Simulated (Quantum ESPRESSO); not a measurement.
Here is a Quantum ESPRESSO 7.5 calculation.

Contents of pw.in:

```
&CONTROL
  calculation = 'scf'
  prefix = 'pwscf'
  outdir = './tmp'
  pseudo_dir = './pseudo'
  tprnfor = .true.
  tstress = .true.
  disk_io = 'nowf'
/
&SYSTEM
  ibrav = 0
  nat = 2
  ntyp = 2
  ecutwfc = 70
  ecutrho = 560
  nbnd = 15
  occupations = 'smearing'
  smearing = 'fd'
  degauss = 0.00367493
/
&ELECTRONS
  conv_thr = 4d-10
  electron_maxstep = 120
  mixing_beta = 0.5
/
ATOMIC_SPECIES
As    74.9216 As.pbe-n-rrkjus_psl.0.2.UPF
Ga    69.7230 Ga.pbe-dn-kjpaw_psl.1.0.0.UPF
CELL_PARAMETERS angstrom
   2.6750630000    0.0000000000    0.0000000000
   0.0000000000    5.2694780000    0.0000000000
   0.0000000000    0.0000000000    2.8221000000
ATOMIC_POSITIONS crystal
As    -0.0001760000    0.0063760000   -0.0037540000
Ga    -0.0269720000    0.5016870000    0.6458210000
K_POINTS automatic
10 5 9 0 0 0
```

Potentials or basis: SSSP 1.3 efficiency PBE.

The run is started by

```sh
$ OMP_NUM_THREADS=1 pw.x -in pw.in > pw.out
```

(1) Predict the largest force.

(2) Predict the band gap on the k mesh.

Answers

(1) 0.082 eV/Å.

(2) none (metal or under the smearing width).

Run time: a run of the PBE single point behind this (2 atoms in its input) took 2.2 min of wall time on one thread of AMD EPYC 9R14 (Zen 4). The host was shared with other jobs.
